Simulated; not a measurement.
## How much do the gradients of BPO4 depend on the method?

Cell: a computed structure from the Materials Project (it need not be an observed phase), atoms as given.

```cif
data_BPO4
_symmetry_space_group_name_H-M 'P3_121'
_symmetry_Int_Tables_number 152
_cell_length_a 4.4610
_cell_length_b 4.4610
_cell_length_c 9.9120
_cell_angle_alpha 90.000
_cell_angle_beta 90.000
_cell_angle_gamma 120.000
loop_
_atom_site_label
_atom_site_type_symbol
_atom_site_symmetry_multiplicity
_atom_site_Wyckoff_symbol
_atom_site_fract_x
_atom_site_fract_y
_atom_site_fract_z
B B 3 a 0.4656 0.0000 0.3333
P P 3 b 0.4648 0.0000 0.8333
O7 O 6 c 0.7285 0.1355 0.7189
O8 O 6 c 0.2820 0.4054 0.1098
```

One atom of each set is listed.

First run. Computed with an electronic-structure code: DFT, PBE, plane waves and PAW, scalar-relativistic, 420 eV cutoff, Γ-centred 5×5×2 k-points, Fermi–Dirac smearing 0.02 eV.

```csv
site,V_zz (10²¹ V/m²),η
B,0.14,0.82
P,1.49,0.58
O7,12.92,0.28
O8,13.02,0.27
```

Second run. The same atoms and settings, except that the functional is r2SCAN and the cutoff is 500 eV.

(1) Given the first result, estimate the second.

## Answers

(1) 

| site | V_zz | η | change of V_zz |
| --- | --- | --- | --- |
| B | 0.14 | 0.74 | 0.00 |
| P | 1.50 | 0.56 | +0.01 |
| O7 | 13.01 | 0.29 | +0.09 |
| O8 | 13.09 | 0.27 | +0.07 |

The largest change of V_zz is on O7, from 12.92 to 13.01. In per cent, |V_zz| changes by 0 on P, +1 on O (all sites that start above 0.5).

For the first run: At this cell the PBE pressure is 10 GPa, so with PBE the cell would grow if it were relaxed. The entry's cell may itself be off. The largest force is 0.7 eV/Å, so the atoms aren't at the calculated equilibrium and relaxing them would move these values.
For the second run: The largest force is 0.3 eV/Å, so the atoms aren't at the calculated equilibrium and relaxing them would move these values.

Timing: of two timed runs behind this (inputs of 18 atoms), the shorter needed 37 s of wall time and the longer 69 s, on one thread of Arm Neoverse N1. Launch command: `dft run input.yaml --threads 1 --pin off --max-ram 2560MiB --backend cpu --events-out ev --progress --plain --runs-dir out`. The hosts were shared, and the program was a development build.
